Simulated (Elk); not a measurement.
**LuP in Elk: convergence with gmaxvr**

Crystal: LuP.

```
Lu P
1.0
     0.00000    2.76186    2.76186
     2.76186    0.00000    2.76186
     2.76186    2.76186    0.00000
Lu P
1 1
Direct
  0.00154 0.99822 0.99700
  0.51090 0.48782 0.49589
```

The cell comes from a database or a generator and needn't be the stable form of this composition.

The cell isn't the ideal one: atoms moved at random, drawn with an rms of 0.05 Å.

| Quantity | Value |
| --- | --- |
| Program | Elk 11.2.3 (patched build) |
| Task | convergence study |
| Functional | PBEsol |
| Potentials or basis | APW+lo |
| rgkmax | 8 |
| k mesh | 5 × 5 × 5 |
| Occupations | fermi-dirac, width 0.05 eV |
| Spin | no spin polarisation |

These are the settings of the first run; the series varies gmaxvr, with any setting tied to it.

Hardware: 2 threads of Arm Neoverse V1 (shared host).

| gmaxvr | energy less the tightest run, at zero smearing (meV/atom) | SCF cycles | CPU time (s) | peak memory (GiB) |
| --- | --- | --- | --- | --- |
| 8 | 0.05 | 19 | 210 | 0.11 |
| 10 | 0.01 | 17 | 190 | 0.12 |
| 12 | 0.00 | 18 | 200 | 0.13 |
| 14 | 0.00 | 18 | 210 | 0.14 |
| 16 | 0.00 | 18 | 200 | 0.16 |
| 20 | 0.00 | 18 | 210 | 0.21 |
| 24 | 0.00 | 18 | 210 | 0.3 |

Against the tightest run, the energy stays within 1 meV/atom from 8 on. The tightest run that finished is the yardstick and may itself not be fully converged.

Caveat, for the tightest run too: the k mesh is coarse (spacing up to 0.39 Å⁻¹), so the values aren't converged; some core charge leaks from the spheres. Spin-orbit coupling is left out, which matters for the levels of Lu.
